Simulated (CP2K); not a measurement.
Here is a CP2K 2026.2 calculation.

The input alrh_scf.inp:

```
&GLOBAL
  PROJECT alrh_scf
  RUN_TYPE ENERGY_FORCE
  PRINT_LEVEL LOW
&END GLOBAL
&FORCE_EVAL
  METHOD QS
  STRESS_TENSOR ANALYTICAL
  &DFT
    BASIS_SET_FILE_NAME BASIS_MOLOPT_UZH
    POTENTIAL_FILE_NAME POTENTIAL_UZH
    &MGRID
      CUTOFF 450
      REL_CUTOFF 60
      NGRIDS 4
    &END MGRID
    &QS
      METHOD GPW
      EPS_DEFAULT 1.0E-10
    &END QS
    &KPOINTS
      SCHEME MONKHORST-PACK 9 9 9
      GAMMA_CENTERED T
      SYMMETRY T
      SYMMETRY_BACKEND SPGLIB
    &END KPOINTS
    &SCF
      SCF_GUESS ATOMIC
      EPS_SCF 1.0E-6
      MAX_SCF 100
      ADDED_MOS 13
      CHOLESKY OFF
      EPS_EIGVAL 1.0E-7
      &DIAGONALIZATION ON
        ALGORITHM STANDARD
      &END DIAGONALIZATION
      &MIXING ON
        METHOD BROYDEN_MIXING
        ALPHA 0.4
        BETA 1.5
        NBUFFER 8
      &END MIXING
      &SMEAR ON
        METHOD FERMI_DIRAC
        ELECTRONIC_TEMPERATURE [K] 580.226
      &END SMEAR
    &END SCF
    &XC
      &XC_FUNCTIONAL PBE
      &END XC_FUNCTIONAL
    &END XC
    &PRINT
      &KPOINTS ON
      &END KPOINTS
      &MULLIKEN ON
      &END MULLIKEN
      &MO ON
        ENERGIES T
        OCCUPATION_NUMBERS T
        &EACH
          QS_SCF 0
        &END EACH
        ADD_LAST NUMERIC
      &END MO
      &LOWDIN ON
      &END LOWDIN
      &HIRSHFELD ON
        SHAPE_FUNCTION DENSITY
      &END HIRSHFELD
    &END PRINT
  &END DFT
  &SUBSYS
    &CELL
      A 2.9773224700 0.0000000000 0.0000000000
      B 0.0000000000 2.9773224700 0.0000000000
      C 0.0000000000 0.0000000000 2.9773224700
      PERIODIC XYZ
    &END CELL
    &COORD
      SCALED
      Rh  0.5244490000 0.5227810000 0.5110150000
      Al  -0.0072240000 0.0063910000 0.0015550000
    &END COORD
    &KIND Rh
      BASIS_SET TZVP-MOLOPT-PBE-GTH-q17
      POTENTIAL GTH-PBE-q17
    &END KIND
    &KIND Al
      BASIS_SET TZVP-MOLOPT-PBE-GTH-q3
      POTENTIAL GTH-PBE-q3
    &END KIND
    &PRINT
      &ATOMIC_COORDINATES ON
      &END ATOMIC_COORDINATES
      &CELL ON
      &END CELL
    &END PRINT
  &END SUBSYS
  &PRINT
    &FORCES ON
    &END FORCES
    &STRESS_TENSOR ON
    &END STRESS_TENSOR
  &END PRINT
&END FORCE_EVAL
```

Potentials or basis: POTENTIAL_UZH Rh GTH-PBE-q17, Al GTH-PBE-q3; TZVP-MOLOPT-PBE-GTH basis.

Command:

```bash
$ OMP_NUM_THREADS=1 cp2k.psmp -i alrh_scf.inp -o alrh_scf.out
```

Question: Predict the largest force.

Answer: 0.744 eV/Å.

Question: Estimate the Mulliken charges.

Answer: Rh -0.33; Al +0.33 e.

Question: Predict the band gap on the k mesh.

Answer: None (metal or under the smearing width).

Question: What does it give for the pressure?

Answer: 6.6 GPa.

Stress tensor (GPa, compression positive):
```
6.37 0.75 0.43
0.75 6.67 0.23
0.43 0.23 6.75
```

Caveat: the basis of atomic orbitals isn't converged, which shifts pressures, moduli and gaps.

Cost: the PBE single point behind this (2 atoms in its input) took 85 s (wall time) on one thread of Intel Xeon 6975P-C (Granite Rapids). The host was shared with other jobs.
